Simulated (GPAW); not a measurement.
HgF2 in GPAW: convergence with plane-wave cutoff (eV)

The system is HgF2.

```
Hg F
1.0
     0.00000    2.77000    2.77000
     2.77000    0.00000    2.77000
     2.77000    2.77000    0.00000
Hg F
1 2
Cartesian
  0.0000 0.0000 0.0000
  4.1550 4.1550 4.1550
  1.3850 1.3850 1.3850
```

| Quantity | Value |
| --- | --- |
| Program | GPAW 26.7.0 |
| Task | convergence study |
| Functional | PBE |
| Potentials or basis | GPAW PAW data sets (gpaw-data 1.2.1) |
| Cutoff | 300 eV |
| Basis | pw |
| k mesh | 6 × 6 × 6 |
| Occupations | fermi-dirac, width 0.05 eV |
| Spin | no spin polarisation |

These are the settings of the first run; the series varies plane-wave cutoff (eV), with any setting tied to it.

Hardware: 1 thread of Arm Neoverse V2, with other jobs on the host.

Q: The values tried are 300, 350, 400, 500, 600, 700, 800, 1000, 1200, loosest first. From which on does the gap on the mesh stay within 0.01 eV of the tightest run that finished?

A: From 500 on.

| plane-wave cutoff (eV) | energy less the tightest run, at zero smearing (meV/atom) | pressure (GPa) | gap on the mesh (eV) | SCF cycles | CPU time (s) | peak memory (GiB) |
| --- | --- | --- | --- | --- | --- | --- |
| 300 | 5213.12 | -198.10 | 0.790 | 10 | 4.7 | 0.12 |
| 350 | 2136.38 | -99.34 | 0.922 | 10 | 6.7 | 0.13 |
| 400 | 808.52 | -41.77 | 0.985 | 9 | 6.1 | 0.14 |
| 500 | 142.89 | -0.52 | 1.096 | 9 | 9.2 | 0.14 |
| 600 | 87.15 | 5.78 | 1.095 | 9 | 12 | 0.15 |
| 700 | 78.69 | 5.23 | 1.095 | 9 | 12 | 0.16 |
| 800 | 57.38 | 4.53 | 1.096 | 9 | 18 | 0.17 |
| 1000 | 16.24 | 4.94 | 1.099 | 9 | 22 | 0.2 |
| 1200 | 0.00 | 5.66 | 1.100 | 9 | 22 | 0.22 |

Not settled before the last step: the energy (to 1 meV/atom), the pressure (to 0.1 GPa). The tightest run that finished is the yardstick and may itself not be fully converged.

Caveat, for the tightest run too: spin-orbit coupling is left out, which moves the levels of the heavy elements.
